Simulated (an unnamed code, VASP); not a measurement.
**Zr5O8 (a cell with a defect) in VASP and in the unnamed code**

```
Zr O
1.0
     5.09000    0.00000    0.00000
     0.00000    5.09000    0.00000
     0.00000    0.00000    5.09000
Zr O
5 8
Direct
  0.99444 0.99778 0.00087
  0.48726 0.50490 0.00254
  0.49985 0.01004 0.50469
  0.99167 0.50142 0.49905
  0.98380 0.49445 0.99724
  0.23685 0.24847 0.24831
  0.73833 0.74549 0.74995
  0.73803 0.74745 0.24853
  0.23531 0.24866 0.74981
  0.74011 0.25107 0.75361
  0.23783 0.74869 0.24984
  0.23769 0.74784 0.74919
  0.73916 0.24933 0.24479
```

Alike in both runs: functional PBEsol; k mesh 2 × 2 × 2; occupations gaussian, width 0.02 eV; no spin polarisation.

The unnamed code relaxed the structure, and its values are those at the end. VASP's run is a single point on that final structure, the one shown.

```csv
,VASP,unnamed code
version,VASP 6.6.1,unnamed code
potentials or method,"VASP PAW PBE potentials, release 64 (Zr_sv, O)","scalar-relativistic, plane waves, PAW"
plane-wave cutoff (eV),520,420
valence electrons in the cell,108,108
```

|  | VASP | unnamed code | unnamed code less VASP |
| --- | --- | --- | --- |
| rms of the force components (eV/Å) | 0.014 | 0.005 | -0.0087 |

Caveats: the k mesh is coarse (spacing up to 0.62 Å⁻¹), so the values aren't converged; the PAW data sets were made with another functional, which shifts forces and pressure a little (VASP).

Time and hardware:

|  | VASP | unnamed code |
| --- | --- | --- |
| wall time | not given | 38 s |
| run on | 1 core | 1 thread |
| processor | AMD EPYC 9R14 (Zen 4) | Intel Xeon 6975P-C (Granite Rapids) |
| launch command | `mpirun -np 1 vasp_std > vasp.out` | `dft run input.yaml --threads 1 --pin off --max-ram 3072MiB --backend cpu --events-out ev --progress --plain --runs-dir out` |

Each run was timed once on a host shared with other jobs, which can slow it. The unnamed code's time covers its whole relaxation, of 15 steps. The unnamed code was a development build.
